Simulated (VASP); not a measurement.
# GaAs (F-43m) in VASP: a series of runs

One crystal, GaAs, is run at these levels: LDA; tasks: single point.

Everything below comes from runs of VASP 6.6.1. Logs are shortened: lines on timing, memory, paths and dates and some standing lists are left out, and cuts for length are marked.

## 1. The undisturbed crystal

It takes space group F-43m (No. 216, cubic). The conventional cell has a = 5.654 Å, b = 5.654 Å, c = 5.654 Å, α = 90.00°, β = 90.00°, γ = 90.00°. Around As (site symmetry -43m) lie 4 Ga at 2.45 Å. Ga (site symmetry -43m) has 4 As at 2.45 Å as nearest neighbours.

## 2. Single point, LDA (grid = ENCUT=340 dk=0.45 cell=3x3x2 ISMEAR=0 SIGMA=0.05 LREAL=Auto EDIFF=1e-06)

Input file INCAR:

```
SYSTEM = GaAs
PREC = Accurate
ENCUT = 340
EDIFF = 1E-6
ISMEAR = 0
SIGMA = 0.05
LREAL = Auto
LASPH = .TRUE.
NELM = 120
ALGO = Fast
ISIF = 2
LWAVE = .FALSE.
LCHARG = .FALSE.
NBANDS = 174
NCORE = 1
KPAR = 2
```

Input file KPOINTS:

```
regular mesh
0
G
  2 2 3
  0 0 0
```

Input file POSCAR:

```
GaAs
1.0
    0.0000000000      8.4805500000      8.4805500000
    8.4805500000      0.0000000000      8.4805500000
    5.6537000000      5.6537000000      0.0000000000
As Ga
18 18
Direct
    0.2500000000      0.2500000000      0.3750000000
    0.2500000000      0.2500000000      0.8750000000
    0.2500000000      0.5833333333      0.3750000000
    0.2500000000      0.5833333333      0.8750000000
    0.2500000000      0.9166666667      0.3750000000
    0.2500000000      0.9166666667      0.8750000000
    0.5833333333      0.2500000000      0.3750000000
    0.5833333333      0.2500000000      0.8750000000
    0.5833333333      0.5833333333      0.3750000000
    0.5833333333      0.5833333333      0.8750000000
    0.5833333333      0.9166666667      0.3750000000
    0.5833333333      0.9166666667      0.8750000000
    0.9166666667      0.2500000000      0.3750000000
    0.9166666667      0.2500000000      0.8750000000
    0.9166666667      0.5833333333      0.3750000000
    0.9166666667      0.5833333333      0.8750000000
    0.9166666667      0.9166666667      0.3750000000
    0.9166666667      0.9166666667      0.8750000000
    0.0000000000      0.0000000000      0.0000000000
    0.0000000000      0.0000000000      0.5000000000
    0.0000000000      0.3333333333      0.0000000000
    0.0000000000      0.3333333333      0.5000000000
    0.0000000000      0.6666666667      0.0000000000
    0.0000000000      0.6666666667      0.5000000000
    0.3333333333      0.0000000000      0.0000000000
    0.3333333333      0.0000000000      0.5000000000
    0.3333333333      0.3333333333      0.0000000000
    0.3333333333      0.3333333333      0.5000000000
    0.3333333333      0.6666666667      0.0000000000
    0.3333333333      0.6666666667      0.5000000000
    0.6666666667      0.0000000000      0.0000000000
    0.6666666667      0.0000000000      0.5000000000
    0.6666666667      0.3333333333      0.0000000000
    0.6666666667      0.3333333333      0.5000000000
    0.6666666667      0.6666666667      0.0000000000
    0.6666666667      0.6666666667      0.5000000000
```

Potentials or basis: VASP PAW LDA potentials, release 64 (As, Ga_d).

Started as:

```console
$ cat potpaw_LDA.64/As/POTCAR potpaw_LDA.64/Ga_d/POTCAR > POTCAR
$ mpirun -np 4 vasp_std > vasp.out
```

OUTCAR:

```text
SYSTEM = GaAs
   PREC = Accurate
   ENCUT = 340
   EDIFF = 1E-6
   ISMEAR = 0
   LREAL = Auto
   LASPH = .TRUE.
   NELM = 120
   ISIF = 2

 Found      6 irreducible k-points:

 Following reciprocal coordinates:
            Coordinates               Weight
  0.000000  0.000000  0.000000      1.000000
  0.500000  0.000000  0.000000      2.000000
  0.500000  0.500000  0.000000      1.000000
  0.000000  0.000000  0.333333      2.000000
  0.500000  0.000000  0.333333      4.000000
  0.500000  0.500000  0.333333      2.000000
   k-points           NKPTS =      6   k-points in BZ     NKDIM =      6   number of bands    NBANDS=    174
   number of dos      NEDOS =    301   number of ions     NIONS =     36
   total plane-waves  NPLWV = 248832
   dimension x,y,z NGX =    72 NGY =   72 NGZ =   48
   dimension x,y,z NGXF=   144 NGYF=  144 NGZF=   96
   ions per type =              18  18
   NGX,Y,Z   is equivalent  to a cutoff of   9.98,  9.98,  9.98 a.u.
   NGXF,Y,Z  is equivalent  to a cutoff of  19.96, 19.96, 19.96 a.u.
 SYSTEM =  GaAs
   PREC   = accura    normal or accurate (medium, high low for compatibility)
   ISTART =      0    job   : 0-new  1-cont  2-samecut
   ICHARG =      2    charge: 1-file 2-atom 10-const
   ISPIN  =      1    spin polarized calculation?
   LNONCOLLINEAR =      F non collinear calculations
   LSORBIT =      F    spin-orbit coupling
   LASPH  =      T    aspherical Exc in radial PAW
   ENCUT  =  340.0 eV  24.99 Ry    5.00 a.u.  18.03 18.03 12.02*2*pi/ulx,y,z
   NELM   =    120;   NELMIN=  2; NELMDL= -5     # of ELM steps
   EDIFF  = 0.1E-05   stopping-criterion for ELM
   LREAL  =      T    real-space projection
   EDIFFG = 0.1E-04   stopping-criterion for IOM
   NSW    =      0    number of steps for IOM
   IBRION =     -1    ionic relax: 0-MD 1-quasi-New 2-CG
   NFREE  =      0    steps in history (QN), initial steepest desc. (CG)
   ISIF   =      2    stress and relaxation
   ISYM   =      2    0-nonsym 1-usesym 2-fastsym
   POTIM  = 0.5000    time-step for ionic-motion
   TEBEG  =    0.0;   TEEND  =   0.0 temperature during run
   PSTRESS=    0.0 pullay stress
   NELECT =     324.0000    total number of electrons
   NUPDOWN=      -1.0000    fix difference up-down
   EMIN   =  10.00;   EMAX   =-10.00  energy-range for DOS
   EFERMI =   0.00;   METHOD = LEGACY
   ISMEAR =     0;   SIGMA  =   0.05  broadening in eV -4-tet -1-fermi 0-gaus
   EFERMI_NEDOS =   21; number of points for ismear=-14 and -15
   IALGO  =     68    algorithm
   IMIX   =      4    mixing-type and parameters
     AMIX     =   0.40;   BMIX     =  1.00
     AMIX_MAG =   1.60;   BMIX_MAG =  1.00
  volume/ion in A,a.u.               =      22.59       152.44
  Fermi-wavevector in a.u.,A,eV,Ry     =   1.204628  2.276417 19.743799  1.451128
  Thomas-Fermi vector in A             =   2.340347
   LORBIT       =      0    0 simple, 1 ext, 2 COOP (PROOUT), +10 PAW based schemes
   GGA     = CA    functional components
   LHFCALC =     F    Hartree Fock is set to
   AEXX    =    0.0000 exact exchange contribution
   IVDW    =     0    specifies the selected vdW correction
   LEPSILON=     F    determine dielectric tensor
   LRPA    =     F    only Hartree local field effects (RPA)
 non-spin polarized calculation
 RMM-DIIS sequential band-by-band and
 Gauss-broadening in eV      SIGMA  =   0.05
  energy-cutoff  :      340.00
  volume of cell :      813.23
 maximum number of plane-waves:     11602
   NGX = 37   NGY = 37   NGZ = 25

 number of electron     324.0000522 magnetization

 Free energy of the ion-electron system (eV)
  ---------------------------------------------------
  ext. energy  EPLUGINS =         0.00000000
  ---------------------------------------------------
  free energy    TOTEN  =      -173.00429455 eV

  energy without entropy =     -173.00429436  energy(sigma->0) =     -173.00429446

 E-fermi :   3.9781     XC(G=0):  -9.9098

 val. band max:        3.8105917891   @ k =   0.0000   0.0000   0.0000
 cond. band min:       4.1375806766   @ k =   0.0000   0.0000   0.0000
 fundamental gap:      0.3269888875
 Fermi energy:         3.9781112758

 k-point     1 :       0.0000    0.0000    0.0000
  band No.  band energies     occupation
      1     -11.2164      2.00000
      2     -11.2164      2.00000
      3     -11.2164      2.00000
      4     -11.2164      2.00000
      5     -11.2090      2.00000
      6     -11.2090      2.00000
[... 166 lines left out ...]
    173       5.5682      0.00000
    174       5.6126      0.00000

 k-point     2 :       0.5000    0.0000    0.0000
  band No.  band energies     occupation
      1     -11.2269      2.00000
      2     -11.2176      2.00000
      3     -11.2176      2.00000
      4     -11.2164      2.00000
      5     -11.2164      2.00000
      6     -11.2014      2.00000
[... 166 lines left out ...]
    173       6.1277      0.00000
    174       6.2073      0.00000

 k-point     3 :       0.5000    0.5000    0.0000
  band No.  band energies     occupation
      1     -11.2269      2.00000
      2     -11.2164      2.00000
      3     -11.2164      2.00000
      4     -11.2164      2.00000
      5     -11.2164      2.00000
      6     -11.2087      2.00000
[... 166 lines left out ...]
    173       6.1410      0.00000
    174       6.2298      0.00000

 k-point     4 :       0.0000    0.0000    0.3333
  band No.  band energies     occupation
      1     -11.2164      2.00000
      2     -11.2090      2.00000
      3     -11.2090      2.00000
      4     -11.2090      2.00000
      5     -11.2090      2.00000
      6     -11.2090      2.00000
[... 166 lines left out ...]
    173       6.0895      0.00000
    174       6.2285      0.00000

 k-point     5 :       0.5000    0.0000    0.3333
  band No.  band energies     occupation
      1     -11.2176      2.00000
      2     -11.2164      2.00000
      3     -11.2164      2.00000
      4     -11.2087      2.00000
      5     -11.2087      2.00000
      6     -11.2087      2.00000
[... 166 lines left out ...]
    173       6.9243      0.00000
    174       7.1744      0.00000

 k-point     6 :       0.5000    0.5000    0.3333
  band No.  band energies     occupation
      1     -11.2176      2.00000
      2     -11.2176      2.00000
      3     -11.2164      2.00000
      4     -11.2087      2.00000
      5     -11.2087      2.00000
      6     -11.2014      2.00000
[... 166 lines left out ...]
    173       7.0079      0.00000
    174       7.1536      0.00000

------------------------ aborting loop because EDIFF is reached ----------------------------------------

  FORCE on cell =-STRESS in cart. coord.  units (eV):
  Direction    XX          YY          ZZ          XY          YZ          ZX
  --------------------------------------------------------------------------------------
  -------------------------------------------------------------------------------------
  Total       -8.8382157     -8.8382157     -8.8382462     -0.0002391     -0.0002610     -0.0002611
  in kB      -17.4126305    -17.4126305    -17.4126906     -0.0004711     -0.0005141     -0.0005144
  external PRESSURE =     -17.4126505 kB  Pullay stress =       0.0000000 kB

 VOLUME and BASIS-vectors are now :
 -----------------------------------------------------------------------------
  energy-cutoff  :      340.00
  volume of cell :      813.23
      direct lattice vectors                 reciprocal lattice vectors
     0.000000000  8.480550000  8.480550000    -0.058958440  0.058958440  0.058958440
     8.480550000  0.000000000  8.480550000     0.058958440 -0.058958440  0.058958440
     5.653700000  5.653700000  0.000000000     0.088437660  0.088437660 -0.088437660

 POSITION                                       TOTAL-FORCE (eV/Angst)
 -----------------------------------------------------------------------------------
      4.24027      4.24027      4.24027         0.000000      0.000000      0.000007
      7.06712      7.06712      4.24027         0.000000      0.000000      0.000007
      7.06712      4.24027      7.06712         0.000000      0.000000      0.000007
      9.89397      7.06712      7.06712         0.000000      0.000000      0.000007
      9.89398      4.24027      9.89398         0.000000      0.000000      0.000007
     12.72083      7.06712      9.89398         0.000000      0.000000      0.000007
[... 28 lines left out ...]
      5.65370      5.65370     11.30740        -0.000000     -0.000000     -0.000007
      8.48055      8.48055     11.30740        -0.000000     -0.000000     -0.000007
 -----------------------------------------------------------------------------------
    total drift:                               -0.000139     -0.000139      0.000044

  FREE ENERGIE OF THE ION-ELECTRON SYSTEM (eV)
  ---------------------------------------------------
  free  energy   TOTEN  =      -173.0042945488 eV

  energy  without entropy=     -173.0042943649  energy(sigma->0) =     -173.00429446
```

OSZICAR:

```text
N       E                     dE             d eps       ncg     rms          rms(c)
DAV:   1     0.364898181824E+04    0.36490E+04   -0.10618E+05  2128   0.208E+03
DAV:   2     0.602779363372E+03   -0.30462E+04   -0.30164E+04  2312   0.610E+02
DAV:   3    -0.800881300529E+02   -0.68287E+03   -0.65427E+03  2336   0.205E+02
[... 15 lines left out ...]
RMM:  19    -0.173004279872E+03   -0.10199E-04   -0.12113E-04  2177   0.788E-03    0.363E-03
RMM:  20    -0.173004286018E+03   -0.61458E-05   -0.68542E-05  1712   0.665E-03    0.124E-03
RMM:  21    -0.173004289762E+03   -0.37438E-05   -0.38951E-05  1593   0.340E-03    0.874E-04
RMM:  22    -0.173004292164E+03   -0.24025E-05   -0.24491E-05  1519   0.268E-03    0.974E-04
RMM:  23    -0.173004293621E+03   -0.14571E-05   -0.14831E-05  1323   0.214E-03    0.123E-03
RMM:  24    -0.173004294549E+03   -0.92747E-06   -0.95331E-06   983   0.150E-03
   1 F= -.17300429E+03 E0= -.17300429E+03  d E =-.183852E-06
```

stdout:

```text
POSCAR found type information on POSCAR AsGa
 POSCAR found :  2 types and      36 ions
 scaLAPACK will be used
 LDA part: xc-table for (Slater(with rela. corr.)+CA(PZ))
 , standard interpolation
 -----------------------------------------------------------------------------
|                                                                             |
|           W    W    AA    RRRRR   N    N  II  N    N   GGGG   !!!           |
|           W    W   A  A   R    R  NN   N  II  NN   N  G    G  !!!           |
|           W    W  A    A  R    R  N N  N  II  N N  N  G       !!!           |
|           W WW W  AAAAAA  RRRRR   N  N N  II  N  N N  G  GGG   !            |
|           WW  WW  A    A  R   R   N   NN  II  N   NN  G    G                |
|           W    W  A    A  R    R  N    N  II  N    N   GGGG   !!!           |
|                                                                             |
|     Your reciprocal lattice and k-lattice belong to different lattice       |
|     classes:                                                                |
|                                                                             |
|        The reciprocal lattice is base-centered monoclinic,                  |
|        whereas your k-lattice is body-centered cubic.                       |
|                                                                             |
|     Results are often still useful ...                                      |
|                                                                             |
 -----------------------------------------------------------------------------

 POSCAR, INCAR and KPOINTS ok, starting setup
 FFT: planning ... GRIDC
 FFT: planning ... GRID_SOFT
 FFT: planning ... GRID
 WAVECAR not read
 entering main loop
```

It took 4.2 min on 4 MPI ranks of AMD EPYC 9R45 (Zen 5), shared host; peak memory 0.41 GiB.

The run converged, but some of its settings lie outside the range that counts as converged, so its numbers aren't taken as properties of the crystal.

What came out:

```yaml
Free_energy: -173.0043 eV
Pressure: -1.7 GPa
Band_gap_on_the_k_mesh: 0.33 eV
```

Caveat: the cutoff is under 1.25 times the usual one of these potentials, so pressure, stress and relaxed cells hold a basis-set (Pulay) error.

## 3. Single point, LDA (grid = ENCUT=400 dk=0.45 cell=3x3x2 ISMEAR=0 SIGMA=0.05 LREAL=False EDIFF=1e-06)

INCAR: that of step 2 with these lines changed.

```diff
@@ -2,3 +2,3 @@
 PREC = Accurate
-ENCUT = 340
+ENCUT = 400
 EDIFF = 1E-6
@@ -6,3 +6,3 @@
 SIGMA = 0.05
-LREAL = Auto
+LREAL = .FALSE.
 LASPH = .TRUE.
```

KPOINTS is that of step 2.

POSCAR is that of step 2.

Potentials or basis: VASP PAW LDA potentials, release 64 (As, Ga_d).

Started as:

```console
$ cat potpaw_LDA.64/As/POTCAR potpaw_LDA.64/Ga_d/POTCAR > POTCAR
$ mpirun -np 4 vasp_std > vasp.out
```

OUTCAR:

```text
SYSTEM = GaAs
   PREC = Accurate
   ENCUT = 400
   EDIFF = 1E-6
   ISMEAR = 0
   LREAL = .FALSE.
   LASPH = .TRUE.
   NELM = 120
   ISIF = 2

 Found      6 irreducible k-points:

 Following reciprocal coordinates:
            Coordinates               Weight
  0.000000  0.000000  0.000000      1.000000
  0.500000  0.000000  0.000000      2.000000
  0.500000  0.500000  0.000000      1.000000
  0.000000  0.000000  0.333333      2.000000
  0.500000  0.000000  0.333333      4.000000
  0.500000  0.500000  0.333333      2.000000
   k-points           NKPTS =      6   k-points in BZ     NKDIM =      6   number of bands    NBANDS=    174
   number of dos      NEDOS =    301   number of ions     NIONS =     36
   total plane-waves  NPLWV = 345600
   dimension x,y,z NGX =    80 NGY =   80 NGZ =   54
   dimension x,y,z NGXF=   160 NGYF=  160 NGZF=  108
   ions per type =              18  18
   NGX,Y,Z   is equivalent  to a cutoff of  11.09, 11.09, 11.23 a.u.
   NGXF,Y,Z  is equivalent  to a cutoff of  22.18, 22.18, 22.46 a.u.
 SYSTEM =  GaAs
   PREC   = accura    normal or accurate (medium, high low for compatibility)
   ISTART =      0    job   : 0-new  1-cont  2-samecut
[... 65 lines left out ...]
 k-point     1 :       0.0000    0.0000    0.0000
  band No.  band energies     occupation
      1     -11.2269      2.00000
      2     -11.2269      2.00000
      3     -11.2269      2.00000
      4     -11.2269      2.00000
      5     -11.2194      2.00000
      6     -11.2194      2.00000
[... 1051 lines left out ...]
    173       7.0416      0.00000
    174       7.1001      0.00000

------------------------ aborting loop because EDIFF is reached ----------------------------------------

  FORCE on cell =-STRESS in cart. coord.  units (eV):
  Direction    XX          YY          ZZ          XY          YZ          ZX
  --------------------------------------------------------------------------------------
  -------------------------------------------------------------------------------------
  Total       -9.3258491     -9.3258491     -9.3255118     -0.0038085      0.0042507      0.0042505
  in kB      -18.3733425    -18.3733425    -18.3726781     -0.0075034      0.0083744      0.0083742
  external PRESSURE =     -18.3731210 kB  Pullay stress =       0.0000000 kB

 VOLUME and BASIS-vectors are now :
 -----------------------------------------------------------------------------
  energy-cutoff  :      400.00
  volume of cell :      813.23
      direct lattice vectors                 reciprocal lattice vectors
     0.000000000  8.480550000  8.480550000    -0.058958440  0.058958440  0.058958440
     8.480550000  0.000000000  8.480550000     0.058958440 -0.058958440  0.058958440
     5.653700000  5.653700000  0.000000000     0.088437660  0.088437660 -0.088437660

 POSITION                                       TOTAL-FORCE (eV/Angst)
 -----------------------------------------------------------------------------------
      4.24027      4.24027      4.24027        -0.000010     -0.000010      0.000015
      7.06712      7.06712      4.24027        -0.000010     -0.000010      0.000015
      7.06712      4.24027      7.06712        -0.000010     -0.000010      0.000015
      9.89397      7.06712      7.06712        -0.000010     -0.000010      0.000015
      9.89398      4.24027      9.89398        -0.000010     -0.000010      0.000015
     12.72083      7.06712      9.89398        -0.000010     -0.000010      0.000015
[... 28 lines left out ...]
      5.65370      5.65370     11.30740         0.000010      0.000010     -0.000015
      8.48055      8.48055     11.30740         0.000010      0.000010     -0.000015
 -----------------------------------------------------------------------------------
    total drift:                                0.000581      0.000581     -0.000546

  FREE ENERGIE OF THE ION-ELECTRON SYSTEM (eV)
  ---------------------------------------------------
  free  energy   TOTEN  =      -172.9648235741 eV

  energy  without entropy=     -172.9648233953  energy(sigma->0) =     -172.96482348
```

stdout:

```text
POSCAR found type information on POSCAR AsGa
 POSCAR found :  2 types and      36 ions
 scaLAPACK will be used
 -----------------------------------------------------------------------------
|                                                                             |
|                                                                             |
|     You have a (more or less) 'large supercell' and for larger cells it     |
[... 26 lines left out ...]
 -----------------------------------------------------------------------------

 POSCAR, INCAR and KPOINTS ok, starting setup
 FFT: planning ... GRIDC
 FFT: planning ... GRID_SOFT
 FFT: planning ... GRID
 WAVECAR not read
 entering main loop
```

Wall time 6.2 min (4 MPI ranks of AMD EPYC 9R45 (Zen 5), shared host); peak memory 0.51 GiB.

These settings aren't checked as converged: the numbers below hold their error.

What came out:

| Item | Value |
| --- | --- |
| Free energy | -172.9648 eV |
| Pressure | -1.8 GPa |
| Band gap on the k mesh | 0.33 eV |

## 4. For comparison

An earlier run on the cell as given: functional PBEsol; potentials or basis VASP PAW PBE potentials, release 64 (As, Ga_d); cutoff 520 eV; k mesh 8 × 8 × 8; occupations fermi-dirac, width 0.05 eV; no spin polarisation.

* Pressure: 0.3 GPa
* Band gap on the k mesh: 0.46 eV, direct
